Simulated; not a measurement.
# LaSe under changes of volume

One of the cells (25.606 Å³/atom); the others are scaled copies at fixed shape and fractional positions:

```xyz
2
Lattice="3.7136 0.0000 0.0000 0.0000 3.7136 0.0000 0.0000 0.0000 3.7136" Properties=species:S:1:pos:R:3 pbc="T T T"
La   -0.0852   -0.0798    0.0052
Se    1.9024    1.9857    1.7313
```

The cell comes from a database or a generator and needn't be the stable form of this composition.

| Property | Result |
| --- | --- |
| Program | unnamed code |
| Functional | RPBE |
| Potentials or basis | all-electron LAPW, relativistic spinors |
| Cutoff | 186 eV (chosen from the basis error) |
| Basis error allowed | 0.001 eV/atom |
| k mesh | 5 × 5 × 5 |
| Occupations | tetrahedron |
| Spin | spin-orbit coupling, no magnetisation |

```tsv
volume (Å³/atom)	energy over the lowest point (meV/atom)	pressure (GPa)	largest force (eV/Å)
24.070	78.06	9.1	1.251
24.582	?	?	?
25.094	31.73	5.4	1.052
25.606	16.95	3.8	0.962
26.118	7.05	2.3	0.877
26.631	1.54	1.0	0.798
27.143	0.00	-0.1	0.723
```

What does the run at 24.582 Å³/atom give?

Energy over the lowest point 51.91 meV/atom; pressure 7.2 GPa; largest force 1.149 eV/Å.

Worked out: A Birch-Murnaghan fit of order 3 (a polynomial in V^(-2/3)) to the other rows has its minimum at 27.10 Å³/atom with B0 = V·E''(V) = 60 GPa and B' = 4.4 at fixed shape and positions, which overstates the stiffness. It gives 51.90 meV/atom at 24.582 Å³/atom, against the run's 51.91, and -dE/dV = 7.2 GPa, against 7.2.

Energies are extrapolated to zero smearing.

Caveats: the k mesh is thin for a metal, which can move the energy by tens of meV per atom; with tetrahedron occupations forces and stress needn't match the slope of the energy; forces of over 1 eV/Å show positions far from the minimum, so gaps and moduli don't describe the material at rest (some runs).

Timing: 7 timed runs behind this (RPBE single point with spin-orbit coupling; inputs of 2 atoms) took 64 to 93 s of wall time each (median 68 s), on 2 threads of AMD EPYC 7R13 (Zen 3). Launch command: `dft run input.yaml --threads 2 --pin off --max-ram 6144MiB --backend cpu --events-out ev --progress --plain --runs-dir out`. The hosts were shared with other jobs. The program was a development build.
